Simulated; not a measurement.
# ZrGeS at several levels of theory

One geometry, relaxed with PBE, and single points on it; plane waves with PAW potentials, scalar-relativistic unless the row names spin-orbit coupling. No spin polarisation. Meshes are on the primitive cell of 6 atoms. Gaps are the least over mesh and band path; pressure is positive in compression. Smearing is Gaussian, 0.10 eV.

Space group P4/nmm:1 (No. 129). a = 3.648 Å, b = 3.648 Å, c = 8.094 Å, α = 90.00°, β = 90.00°, γ = 90.00°
| atom | site | symmetry | x | y | z |
| --- | --- | --- | --- | --- | --- |
| Zr | 2c | 4mm | 0.0000 | 0.5000 | 0.2761 |
| Ge | 2a | -4m2 | 0.0000 | 0.0000 | 0.0000 |
| S | 2c | 4mm | 0.0000 | 0.5000 | 0.6209 |

| level | cutoff (eV) | k mesh | gap (eV) | pressure (GPa) | rough cost with bands (core-min) |
| --- | --- | --- | --- | --- | --- |
| PBE | 420 | 10×10×6 | 0 | 0.0 | 1.5 |

**Question.** What do r2SCAN, PBE with spin-orbit coupling, PBEsol give on the same cell?

**Answer.**
| level | cutoff (eV) | k mesh | gap (eV) | pressure (GPa) | rough cost with bands (core-min) |
| --- | --- | --- | --- | --- | --- |
| r2SCAN | 500 | 10×10×6 | 0 | -1.1 | 2.1 |
| PBE with spin-orbit coupling | 420 | 10×10×6 | 0 | 0.0 | 2.9 |
| PBEsol | 420 | 10×10×6 | 0 | -4.7 | 1.3 |

Hardware for the timed runs behind this: one thread of Intel Xeon Platinum 8559C (Emerald Rapids). The hosts were shared, and the program was a development build.
